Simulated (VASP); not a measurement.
# Te2W (Pmn2_1) in VASP: further runs

The runs below take Te2W through single point, with PBE.

Program: VASP 6.6.1. These are calculated values, not measurements. Logs are shortened: lines on timing, memory, paths and dates and some standing lists are left out, and cuts for length are marked.

## (1) The crystal as given

It takes space group Pmn2_1 (No. 31, orthorhombic). The conventional cell has a = 3.496 Å, b = 6.282 Å, c = 14.070 Å, α = 90.00°, β = 90.00°, γ = 90.00°. Around W (site symmetry m) lie 6 Te at 2.71 to 2.82 Å and 2 W at 2.86 Å. W (site symmetry m) is surrounded by 6 Te at 2.71 to 2.82 Å and 2 W at 2.86 Å. Around Te (site symmetry m) lie 3 W at 2.71 to 2.72 Å. Around Te (site symmetry m) lie 3 W at 2.81 Å. Around Te (site symmetry m) lie 3 W at 2.71 Å. Around Te (site symmetry m) lie 3 W at 2.82 Å.

## (2) Single point, PBE

Contents of INCAR:

```
  PREC = Accurate
  ENCUT = 520
  EDIFF = 1E-7
  ISMEAR = 0
  SIGMA = 0.011
  LREAL = F
  LASPH = T
  NELM = 80
  ALGO = Normal
  ISIF = 2
  LWAVE = F
  LCHARG = T
  GGA = PE
  LELF = T
  LVHAR = T
  NBANDS = 64
```

Contents of KPOINTS:

```
Automatic mesh
0
Gamma
  8 5 2
```

Contents of POSCAR:

```
Te2W
1.0
    3.4960000000      0.0000000000      0.0000000000
    0.0000000000      6.2820000000      0.0000000000
    0.0000000000      0.0000000000     14.0700000000
W Te
4 8
Direct
    0.0000000000      0.9005000000      0.5000000000
    0.5000000000      0.0995000000      0.0000000000
    0.5000000000      0.5414000000      0.5149000000
    0.0000000000      0.4586000000      0.0149000000
    0.5000000000      0.8002000000      0.3600000000
    0.0000000000      0.1998000000      0.8600000000
    0.0000000000      0.8517000000      0.1107000000
    0.5000000000      0.1483000000      0.6107000000
    0.5000000000      0.3559000000      0.1551000000
    0.0000000000      0.6441000000      0.6551000000
    0.0000000000      0.2941000000      0.4035000000
    0.5000000000      0.7059000000      0.9035000000
```

Potentials or basis: VASP PAW PBE potentials, release 64 (W_sv, Te).

On the command line:

```
cat potpaw_PBE.64/W_sv/POTCAR potpaw_PBE.64/Te/POTCAR > POTCAR
mpirun -np 1 vasp_std > vasp.out
```

OUTCAR:

```text
PREC = Accurate
   ENCUT = 520
   EDIFF = 1E-7
   ISMEAR = 0
   LREAL = F
   LASPH = T
   NELM = 80
   ISIF = 2
   GGA = PE

 ion  position               nearest neighbor table
   1  0.000  0.901  0.500-   5 2.71   5 2.71  10 2.71   8 2.81   8 2.81  11 2.82   3 2.86   3 2.86

   2  0.500  0.099  0.000-   6 2.71   6 2.71   9 2.71   7 2.81   7 2.81  12 2.82   4 2.86   4 2.86

   3  0.500  0.541  0.515-  10 2.71  10 2.71   5 2.72   8 2.81  11 2.82  11 2.82   1 2.86   1 2.86

   4  0.000  0.459  0.015-   9 2.71   9 2.71   6 2.72   7 2.81  12 2.82  12 2.82   2 2.86   2 2.86

   5  0.500  0.800  0.360-   1 2.71   1 2.71   3 2.72  11 3.61  11 3.61  11 3.68  11 3.68
   6  0.000  0.200  0.860-   2 2.71   2 2.71   4 2.72  12 3.61  12 3.61  12 3.68  12 3.68
   7  0.000  0.852  0.111-   2 2.81   2 2.81   4 2.81  12 3.52  12 3.52   9 3.63   9 3.63   9 3.67
                             9 3.67
   8  0.500  0.148  0.611-   1 2.81   1 2.81   3 2.81  11 3.52  11 3.52  10 3.63  10 3.63  10 3.67
                            10 3.67
   9  0.500  0.356  0.155-   2 2.71   4 2.71   4 2.71   7 3.63   7 3.63   7 3.67   7 3.67
  10  0.000  0.644  0.655-   1 2.71   3 2.71   3 2.71   8 3.63   8 3.63   8 3.67   8 3.67
  11  0.000  0.294  0.404-   3 2.82   3 2.82   1 2.82   8 3.52   8 3.52   5 3.61   5 3.61   5 3.68
                             5 3.68
  12  0.500  0.706  0.904-   4 2.82   4 2.82   2 2.82   7 3.52   7 3.52   6 3.61   6 3.61   6 3.68
                             6 3.68

  LATTYP: Found a simple orthorhombic cell.
 ALAT       =     3.4960000000
 B/A-ratio  =     1.7969107551
 C/A-ratio  =     4.0245995423

  Lattice vectors:

 A1 = (   3.4960000000,   0.0000000000,   0.0000000000)
 A2 = (   0.0000000000,   6.2820000000,   0.0000000000)
 A3 = (   0.0000000000,   0.0000000000,  14.0700000000)

Analysis of symmetry for initial positions (statically):
=====================================================================
 Subroutine PRICEL returns:
 Original cell was already a primitive cell.

 Routine SETGRP: Setting up the symmetry group for a
 simple orthorhombic supercell.

 Subroutine GETGRP returns: Found  4 space group operations
 (whereof  2 operations were pure point group operations)
 out of a pool of  8 trial point group operations.

The static configuration has the point symmetry C_1h.
 The point group associated with its full space group is C_2v.

Analysis of symmetry for dynamics (positions and initial velocities):
=====================================================================
 Subroutine PRICEL returns:
 Original cell was already a primitive cell.

 Routine SETGRP: Setting up the symmetry group for a
 simple orthorhombic supercell.

 Subroutine GETGRP returns: Found  4 space group operations
 (whereof  2 operations were pure point group operations)
 out of a pool of  8 trial point group operations.

The dynamic configuration has the point symmetry C_1h.
 The point group associated with its full space group is C_2v.

 Subroutine INISYM returns: Found  4 space group operations
 (whereof  2 operations are pure point group operations),
 and found     1 'primitive' translations

----------------------------------------------------------------------------------------

                                     Primitive cell

  volume of cell :     309.0035

  direct lattice vectors                    reciprocal lattice vectors
     3.496000000  0.000000000  0.000000000     0.286041190  0.000000000  0.000000000
     0.000000000  6.282000000  0.000000000     0.000000000  0.159184973  0.000000000
     0.000000000  0.000000000 14.070000000     0.000000000  0.000000000  0.071073205

  length of vectors
     3.496000000  6.282000000 14.070000000     0.286041190  0.159184973  0.071073205

  position of ions in fractional coordinates (direct lattice)
     0.000000000  0.900500000  0.500000000
     0.500000000  0.099500000  0.000000000
     0.500000000  0.541400000  0.514900000
     0.000000000  0.458600000  0.014900000
     0.500000000  0.800200000  0.360000000
     0.000000000  0.199800000  0.860000000
     0.000000000  0.851700000  0.110700000
     0.500000000  0.148300000  0.610700000
     0.500000000  0.355900000  0.155100000
     0.000000000  0.644100000  0.655100000
     0.000000000  0.294100000  0.403500000
     0.500000000  0.705900000  0.903500000

  ion indices of the primitive-cell ions
   primitive index   ion index
                 1           1
                 2           2
                 3           3
                 4           4
                 5           5
                 6           6
                 7           7
                 8           8
                 9           9
                10          10
                11          11
                12          12

----------------------------------------------------------------------------------------

 KPOINTS: Automatic mesh

Automatic generation of k-mesh.
 Grid dimensions read from file:
 generate k-points for:    8    5    2

 Generating k-lattice:

  Cartesian coordinates                     Fractional coordinates (reciprocal lattice)
     0.035755149  0.000000000  0.000000000     0.125000000  0.000000000  0.000000000
     0.000000000  0.031836995  0.000000000     0.000000000  0.200000000  0.000000000
     0.000000000  0.000000000  0.035536603     0.000000000  0.000000000  0.500000000

  Length of vectors
     0.035755149  0.031836995  0.035536603

  Shift w.r.t. Gamma in fractional coordinates (k-lattice)
     0.000000000  0.000000000  0.000000000

 Subroutine IBZKPT returns following result:
 ===========================================

 Found     30 irreducible k-points:

 Following reciprocal coordinates:
            Coordinates               Weight
  0.000000  0.000000  0.000000      1.000000
  0.125000  0.000000  0.000000      2.000000
  0.250000  0.000000  0.000000      2.000000
  0.375000  0.000000  0.000000      2.000000
  0.500000  0.000000  0.000000      1.000000
  0.000000  0.200000  0.000000      2.000000
[... 16 lines left out ...]
  0.250000  0.200000  0.500000      4.000000
  0.375000  0.200000  0.500000      4.000000
 [... further k-points ...]
   k-points           NKPTS =     30   k-points in BZ     NKDIM =     30   number of bands    NBANDS=     64
   number of dos      NEDOS =    301   number of ions     NIONS =     12
   total plane-waves  NPLWV = 145152
   dimension x,y,z NGX =    28 NGY =   48 NGZ =  108
   dimension x,y,z NGXF=    56 NGYF=   96 NGZF=  216
   ions per type =               4   8
   NGX,Y,Z   is equivalent  to a cutoff of  13.31, 12.70, 12.76 a.u.
   NGXF,Y,Z  is equivalent  to a cutoff of  26.63, 25.41, 25.52 a.u.
 SYSTEM =  unknown system
   PREC   = accura    normal or accurate (medium, high low for compatibility)
   ISTART =      0    job   : 0-new  1-cont  2-samecut
   ICHARG =      2    charge: 1-file 2-atom 10-const
   ISPIN  =      1    spin polarized calculation?
   LNONCOLLINEAR =      F non collinear calculations
   LSORBIT =      F    spin-orbit coupling
   LASPH  =      T    aspherical Exc in radial PAW
   ENCUT  =  520.0 eV  38.22 Ry    6.18 a.u.   6.50 11.68 26.16*2*pi/ulx,y,z
   NELM   =     80;   NELMIN=  2; NELMDL= -5     # of ELM steps
   EDIFF  = 0.1E-06   stopping-criterion for ELM
   LREAL  =      F    real-space projection
   EDIFFG = 0.1E-05   stopping-criterion for IOM
   NSW    =      0    number of steps for IOM
   IBRION =     -1    ionic relax: 0-MD 1-quasi-New 2-CG
   NFREE  =      0    steps in history (QN), initial steepest desc. (CG)
   ISIF   =      2    stress and relaxation
   ISYM   =      2    0-nonsym 1-usesym 2-fastsym
   POTIM  = 0.5000    time-step for ionic-motion
   TEBEG  =    0.0;   TEEND  =   0.0 temperature during run
   PSTRESS=    0.0 pullay stress
   NELECT =     104.0000    total number of electrons
   NUPDOWN=      -1.0000    fix difference up-down
   EMIN   =  10.00;   EMAX   =-10.00  energy-range for DOS
   EFERMI =   0.00;   METHOD = LEGACY
   ISMEAR =     0;   SIGMA  =   0.01  broadening in eV -4-tet -1-fermi 0-gaus
   EFERMI_NEDOS =   21; number of points for ismear=-14 and -15
   IALGO  =     38    algorithm
   IMIX   =      4    mixing-type and parameters
     AMIX     =   0.40;   BMIX     =  1.00
     AMIX_MAG =   1.60;   BMIX_MAG =  1.00
  volume/ion in A,a.u.               =      25.75       173.77
  Fermi-wavevector in a.u.,A,eV,Ry     =   1.138758  2.151941 17.643626  1.296770
  Thomas-Fermi vector in A             =   2.275462
   LORBIT       =      0    0 simple, 1 ext, 2 COOP (PROOUT), +10 PAW based schemes
   GGA     = PE    functional components
   LHFCALC =     F    Hartree Fock is set to
   AEXX    =    0.0000 exact exchange contribution
   IVDW    =     0    specifies the selected vdW correction
   LEPSILON=     F    determine dielectric tensor
   LRPA    =     F    only Hartree local field effects (RPA)
 non-spin polarized calculation
 Gauss-broadening in eV      SIGMA  =   0.01
  energy-cutoff  :      520.00
  volume of cell :      309.00
 maximum number of plane-waves:      8379
 NGX is ok and might be reduce to    28
   NGX = 13   NGY = 23   NGZ = 53

 number of electron     104.0000002 magnetization

 Free energy of the ion-electron system (eV)
  ---------------------------------------------------
  ext. energy  EPLUGINS =         0.00000000
  ---------------------------------------------------
  free energy    TOTEN  =       -77.93923285 eV

  energy without entropy =      -77.93919410  energy(sigma->0) =      -77.93921348

 E-fermi :   7.8519     XC(G=0): -10.3378

 val. band max:        7.8386314484   @ k =   0.0000   0.0000   0.0000
 cond. band min:       7.8675150421   @ k =   0.1250   0.0000   0.0000
 fundamental gap:      0.0288835938
 Fermi energy:         7.8518736521

 k-point     1 :       0.0000    0.0000    0.0000
  band No.  band energies     occupation
      1     -66.3343      2.00000
      2     -66.3343      2.00000
      3     -66.3004      2.00000
      4     -66.3004      2.00000
      5     -30.6949      2.00000
      6     -30.6949      2.00000
[... 1597 lines left out ...]
     63      10.5310      0.00000
     64      10.5310      0.00000

 [... further k-points ...]
[... 5 lines left out ...]
  --------------------------------------------------------------------------------------
  -------------------------------------------------------------------------------------
  Total        4.3504878      4.7475134      5.7265297      0.0000000      0.0000000      0.0000000
  in kB       22.5571947     24.6157643     29.6919449      0.0000000      0.0000000      0.0000000
  external PRESSURE =      25.6216346 kB  Pullay stress =       0.0000000 kB

 VOLUME and BASIS-vectors are now :
 -----------------------------------------------------------------------------
  energy-cutoff  :      520.00
  volume of cell :      309.00
      direct lattice vectors                 reciprocal lattice vectors
     3.496000000  0.000000000  0.000000000     0.286041190  0.000000000  0.000000000
     0.000000000  6.282000000  0.000000000     0.000000000  0.159184973  0.000000000
     0.000000000  0.000000000 14.070000000     0.000000000  0.000000000  0.071073205

 POSITION                                       TOTAL-FORCE (eV/Angst)
 -----------------------------------------------------------------------------------
      0.00000      5.65694      7.03500         0.000000     -0.089584     -0.068234
      1.74800      0.62506      0.00000         0.000000      0.089584     -0.068234
      1.74800      3.40107      7.24464         0.000000      0.131700      0.055903
      0.00000      2.88093      0.20964         0.000000     -0.131700      0.055903
      1.74800      5.02686      5.06520         0.000000      0.025801     -0.232755
      0.00000      1.25514     12.10020         0.000000     -0.025801     -0.232755
      0.00000      5.35038      1.55755         0.000000      0.010027      0.103025
      1.74800      0.93162      8.59255         0.000000     -0.010027      0.103025
      1.74800      2.23576      2.18226         0.000000      0.045586      0.198240
      0.00000      4.04624      9.21726         0.000000     -0.045586      0.198240
      0.00000      1.84754      5.67725         0.000000     -0.008182     -0.056179
      1.74800      4.43446     12.71225         0.000000      0.008182     -0.056179
 -----------------------------------------------------------------------------------
    total drift:                                0.000000      0.000000     -0.000857

  FREE ENERGIE OF THE ION-ELECTRON SYSTEM (eV)
  ---------------------------------------------------
  free  energy   TOTEN  =       -77.9392328543 eV

  energy  without entropy=      -77.9391941010  energy(sigma->0) =      -77.93921348
```

Run time: 9.6 min. Hardware: 1 thread of Intel Xeon 6975P-C (Granite Rapids), shared host; peak memory 0.65 GiB.

Results:

* Free energy: -77.9392 eV
* Pressure: 2.6 GPa
* Largest force: 0.234 eV/Å
* Band gap on the k mesh: none (metal or under the smearing width)

Forces on the atoms (eV/Å):
```
W    0.000 -0.090 -0.068
W    0.000  0.090 -0.068
W    0.000  0.132  0.056
W    0.000 -0.132  0.056
Te   0.000  0.026 -0.233
Te   0.000 -0.026 -0.233
Te   0.000  0.010  0.103
Te   0.000 -0.010  0.103
Te   0.000  0.046  0.198
Te   0.000 -0.046  0.198
Te   0.000 -0.008 -0.056
Te   0.000  0.008 -0.056
```

Caveat: this functional lacks dispersion, which binds the layers, so the pressure and a relaxed spacing across them are unreliable.

## (3) Single point, PBE

Contents of INCAR:

```
PREC = Accurate
ENCUT = 520
EDIFF = 1E-7
ISMEAR = 0
SIGMA = 0.012
LREAL = False
LASPH = True
NELM = 60
ALGO = Normal
ISIF = 2
LWAVE = False
LCHARG = False
GGA = PE
```

Contents of KPOINTS:

```
regular mesh
0
Gamma
  8 5 2
```

POSCAR is that of step 2.

Potentials or basis: VASP PAW PBE potentials, release 64 (W_sv, Te).

On the command line:

```
cat potpaw_PBE.64/W_sv/POTCAR potpaw_PBE.64/Te/POTCAR > POTCAR
mpirun -np 1 vasp_std > vasp.out
```

Wall time 12 min (1 thread of Intel Xeon Platinum 8488C (Sapphire Rapids), shared host); peak memory 0.64 GiB.

The run converged. Its results:

```
Free energy            : -77.9392 eV
Pressure               : 2.6 GPa
Largest force          : 0.234 eV/Å
Band gap on the k mesh : none (metal or under the smearing width)
```

Forces in eV/Å, atoms in the order of the input:
```
W    0.000 -0.090 -0.068
W    0.000  0.090 -0.068
W    0.000  0.132  0.056
W    0.000 -0.132  0.056
Te   0.000  0.026 -0.233
Te   0.000 -0.026 -0.233
Te   0.000  0.010  0.103
Te   0.000 -0.010  0.103
Te   0.000  0.046  0.198
Te   0.000 -0.046  0.198
Te   0.000 -0.008 -0.056
Te   0.000  0.008 -0.056
```

Stress tensor (GPa, compression positive):
```
2.25 0.00 0.00
0.00 2.46 0.00
0.00 0.00 2.97
```

Levels at points of the mesh, in eV from the Fermi level:
```csv
k point,band 50,band 51,band 52,band 53,band 54,band 55
"(0.00, 0.00, 0.00)",-0.11,-0.09,-0.01,0.85,1.01,1.10
"(0.50, 0.00, 0.00)",-1.63,-1.60,-1.60,1.37,1.37,1.54
"(0.00, 0.00, 0.50)",-0.11,-0.07,-0.07,0.89,0.89,1.17
"(0.50, 0.00, 0.50)",-1.64,-1.53,-1.53,1.31,1.31,1.51
```

Caveat: this functional lacks dispersion, which binds the layers, so the pressure and a relaxed spacing across them are unreliable.
